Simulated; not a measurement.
BaCoSO:

```
Ba Co S O
1.0
     2.01771   -6.45690    0.00000
     2.01771    6.45690    0.00000
     0.00000    0.00000    6.17954
Ba Co S O
2 2 2 2
Direct
  0.38638 0.61362 0.75000
  0.61362 0.38638 0.25000
  0.09436 0.90564 0.75000
  0.90564 0.09436 0.25000
  0.69043 0.30957 0.75000
  0.30957 0.69043 0.25000
  0.00000 0.00000 0.00000
  0.00000 0.00000 0.50000
```

The cell is a database's computed one.

Alike in all runs: program unnamed; functional PBE; potentials or basis built-in PAW; cutoff 420 eV (not typed: the program's choice for these potentials); k mesh 6 × 6 × 4; occupations fermi-dirac, width 0.05 eV.

Only the start or the spin constraint differs. Which run ends lowest in energy?
A. collinear spin, ferromagnetic start of up to 2.5 μB; fixed moment 5
B. collinear spin, ferromagnetic start of up to 1.5 μB; fixed moment 3
C. collinear spin, ferromagnetic start of up to 2 μB; fixed moment 4
D. collinear spin, ferromagnetic start of up to 3 μB; fixed moment 6
E. collinear spin, ferromagnetic start of up to 1 μB; fixed moment 2
F. collinear spin, ferromagnetic start of up to 0.5 μB; fixed moment 1

D.

```tsv
start	free energy over the lowest (meV/atom)	net moment (μB)	site or absolute moments (μB)	gap
collinear spin, ferromagnetic start of up to 2.5 μB; fixed moment 5	22.9	5.00	Ba -0.00; Co +1.93; S +0.10; O +0.20	-
collinear spin, ferromagnetic start of up to 1 μB; fixed moment 2	102.7	2.00	Ba -0.00; Co +0.83; S +0.02; O +0.08	-
collinear spin, ferromagnetic start of up to 1.5 μB; fixed moment 3	81.6	3.00	Ba -0.00; Co +1.23; S +0.04; O +0.12	-
collinear spin, ferromagnetic start of up to 3 μB; fixed moment 6	0.0	6.00	Ba +0.00; Co +2.23; S +0.15; O +0.28	-
collinear spin, ferromagnetic start of up to 4 μB; fixed moment 8	390.1	8.00	Ba +0.09; Co +2.46; S +0.27; O +0.39	-
collinear spin, program default start; fixed moment 0	123.7	0.00	-	-
collinear spin, ferromagnetic start of up to 2 μB; fixed moment 4	54.0	4.00	Ba -0.00; Co +1.60; S +0.06; O +0.16	-
collinear spin, ferromagnetic start of up to 0.5 μB; fixed moment 1	116.6	1.00	Ba -0.00; Co +0.43; S +0.01; O +0.04	-
```

All polarised runs hold their moment fixed, so the table maps the energy against it. A still lower state may exist.

Caveats: the total moment is fixed, so each spin has its own Fermi level; forces of over 1 eV/Å show positions far from the minimum, so gaps and moduli don't describe the material at rest (some runs).

Run times: 8 timed runs behind this (PBE single point; inputs of 8 atoms) took 10 to 25 s of wall time each (median 22 s), on 4 threads of Arm Neoverse V1. Launch command: `dft run input.yaml --threads 4 --pin off --max-ram 11264MiB --backend cpu --events-out ev --progress --plain --runs-dir out`. The hosts were shared, and the program was a development build.
